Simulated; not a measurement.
# EuZn: what the smearing changes

The task here is to estimate one member of a computed series from the others.

Program: an electronic-structure code. Level of theory: DFT, PBE, all-electron LAPW, scalar-relativistic. These are calculated values, not measurements.

**The structure to begin with**

It takes space group Pm-3m (No. 221, cubic). The conventional cell has a = 3.741 Å, b = 3.741 Å, c = 3.741 Å, α = 90.00°, β = 90.00°, γ = 90.00°. Eu (site symmetry m-3m) has 8 Zn at 3.24 Å as nearest neighbours. Zn (site symmetry m-3m) is surrounded by 8 Eu at 3.24 Å.

Coordinates:

```
Eu Zn
1.0
     3.74120    0.00000    0.00000
     0.00000    3.74120    0.00000
     0.00000    0.00000    3.74120
Eu Zn
1 1
Direct
  0.00000 0.00000 0.00000
  0.50000 0.50000 0.50000
```

The cell is one relaxed in the Materials Project, used as it stands.

Atoms are numbered in the order of the input: Eu1, Zn2.

The first run:

The input, input.yaml:

```yaml
crystal:
  lattice:
    - [3.74119892, 0.0, 0.0]
    - [0.0, 3.74119892, 0.0]
    - [0.0, 0.0, 3.74119892]
  atoms:
    - { symbol: Eu, position: [0.0, 0.0, 0.0], spin: 7.0 }
    - { symbol: Zn, position: [0.5, 0.5, 0.5] }
magnetization:
  spin_polarized: true
kpoints:
  mp_grid: { grid: [10, 10, 10] }
scf:
  occupations: { method: fermi_dirac, width: 0.01 }
hamiltonian:
  xc: pbe
  pseudopotentials: { kind: all_electron, lapw: { basis_error: 0.0005 } }
output:
  forces: true
  stress: true
  eigenvalues: true
```

Among the steps run: With Fermi–Dirac smearing of 0.01 eV; With Gaussian smearing of 0.05 eV; With Methfessel–Paxton smearing of 0.2 eV; With Gaussian smearing of 0.2 eV; With tetrahedron filling.

One table of the session follows, with a row left open; its other results are not shown here.

It belongs to the step «The sweep in one table». 

| smearing | energy from the first row (meV/atom) |
| --- | --- |
| Fermi–Dirac smearing of 0.01 eV | 0.00 |
| Gaussian smearing of 0.05 eV | ? |
| Methfessel–Paxton smearing of 0.2 eV | 0.38 |
| Gaussian smearing of 0.2 eV | 0.80 |
| tetrahedron filling | 0.41 |

Estimate the missing values for Gaussian smearing of 0.05 eV.

As computed: energy from the first row (meV/atom): -0.10. In the column «energy from the first row (meV/atom)» it is the lowest.

Energies are those extrapolated to zero smearing.

Caveats from the session: No U acts on the open f shell, so these are results of the method and may differ from the real material's. Other magnetic orders may lie lower; this is the state that the run reached. Warnings in the runs' records: stability check not made, tetrahedron derivatives may miss energy slope, band table not solved further.

Timing: 5 timed runs behind this (inputs of 2 atoms) needed 74 s to 1.9 min of wall time each (median 79 s), on one thread (processor not recorded). The program was a development build.
